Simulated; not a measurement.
The calculation used DFT PBE, scalar-relativistic, plane waves, PAW. All cells share a 420 eV cutoff and Γ-centred k meshes spaced at most about 0.3 Å⁻¹ (about 0.25 or finer for metals, 2π included). No spin polarisation.

Temperature and zero-point effects are left out.

**Question.** Which of these relaxed structures of NbH₂ is the lowest in energy?
1. Space group Imma (No. 74), orthorhombic, a = 2.750 Å, b = 5.007 Å, c = 7.908 Å. Nb has 4 H at 2.00 Å, 4 H at 2.40 Å, 2 H at 2.72 Å and 4 Nb at 2.75–2.77 Å; around H lie 2 Nb at 2.00 Å, 1 H at 2.07 Å, 3 H at 2.24–2.35 Å and 2 Nb at 2.40 Å.
2. Space group Cmmm (No. 65), orthorhombic, a = 3.015 Å, b = 4.715 Å, c = 3.654 Å. Nb has 2 H at 1.83 Å, 4 H at 2.37 Å, 4 Nb at 2.80 Å, 4 H at 2.98 Å and 2 Nb at 3.01 Å; around H on its first site lie 2 H at 1.51 Å (long against the sum of covalent radii); around H on its second site lie 2 H at 1.51 Å and 2 Nb at 1.83 Å.
3. Space group R3m (No. 160), trigonal, a = 2.864 Å, c = 16.023 Å. Nb is surrounded by 6 H at 2.04 Å and 6 Nb at 2.86 Å; around H on its first site lie 3 Nb at 2.04 Å and 1 H at 2.40 Å; H on its second site has 3 Nb at 2.04 Å and 1 H at 2.40 Å.

**Answer.** 1. The next of these, cell 3, lies 30 meV/atom higher. Forms: cell 1 Imma; cell 3 3R molybdenite type, R3m; cell 2 Cmmm. Counting H atoms around Nb (those within 1.25 times the shortest such distance or 1.15 times the sum of covalent radii, 1.27 where that leaves under three; a plus sign parts nearer from farther groups): cell 1 has Nb 4+4; cell 3 has Nb 6; cell 2 has Nb 2+4. All come from invented guesses. The lowest form computed isn't among them: it has the fluorite type, space group Fm-3m (No. 225), 7.9 Å³/atom, is reached from a cell as deposited in COD and lies 0.41 eV/atom below the best shown. Even the lowest of the cells shown lies +0.16 eV/atom against the elements.

The k mesh leaves some 4 meV/atom of noise in the energy of each metallic cell. Weakly bound directions are ill-defined at this level, which has no dispersion term (R3m), and this can change margins and order among such cells. With hydrogen, zero-point motion can shift such differences by 10 meV/atom or more. Cells relaxed within their symmetry can be saddle points. Some structure types and database cells were kept out of the candidates from the start, so a known form may be missing.
